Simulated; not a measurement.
Li6PS5I: field gradients at two levels of theory

Cell: a computed structure from the Materials Project (it need not be an observed phase), atoms as given.

```cif
data_Li6PS5I
_symmetry_space_group_name_H-M 'F-43m'
_symmetry_Int_Tables_number 216
_cell_length_a 10.3530
_cell_length_b 10.3530
_cell_length_c 10.3530
_cell_angle_alpha 90.000
_cell_angle_beta 90.000
_cell_angle_gamma 90.000
loop_
_atom_site_label
_atom_site_type_symbol
_atom_site_symmetry_multiplicity
_atom_site_Wyckoff_symbol
_atom_site_fract_x
_atom_site_fract_y
_atom_site_fract_z
Li Li 24 g 0.7500 0.2500 0.9767
P P 4 b 0.5000 0.5000 0.5000
S8 S 16 e 0.6148 0.6148 0.6148
S12 S 4 c 0.7500 0.2500 0.7500
I I 4 a 0.0000 0.0000 0.0000
```

One atom of each set is listed; the run and its k-mesh use a cell of 13 atoms with edges of 7.32, 7.32, 7.32 Å.

First run. The numbers come from a DFT calculation (PBE, plane waves and PAW, scalar-relativistic, 420 eV cutoff, Γ-centred 5×5×5 k-points, Fermi–Dirac smearing 0.02 eV).

```json
{"site": "Li", "V_zz (10²¹ V/m²)": "0.20", "η": "0.42"}
{"site": "S8", "V_zz (10²¹ V/m²)": "20.2", "η": "0.00"}
```

Second run. The same atoms and settings, except that the functional is r2SCAN and the cutoff is 500 eV.

Task: Given the first result, estimate the second.

Result: 

| site | V_zz | η | change of V_zz |
| --- | --- | --- | --- |
| Li | 0.19 | 0.45 | -0.01 |
| S8 | 20.4 | 0.00 | +0.13 |

The largest change of V_zz is on S8, from 20.2 to 20.4. In per cent, |V_zz| changes by +1 on S (all sites that start above 0.5). Sites without a gradient aren't listed.

With these PAW files V_zz is typically within 2 to 3 % of all-electron values, but misses above 10 % occur on Li.

Run times: of two timed runs behind this (inputs of 13 atoms), the shorter took 15 s of wall time and the longer 36 s, on one thread of Arm Neoverse V2. Launch command: `dft run input.yaml --threads 1 --pin off --max-ram 2560MiB --backend cpu --events-out ev --progress --plain --runs-dir out`. The hosts were shared, so the times are rough. The program was a development build.
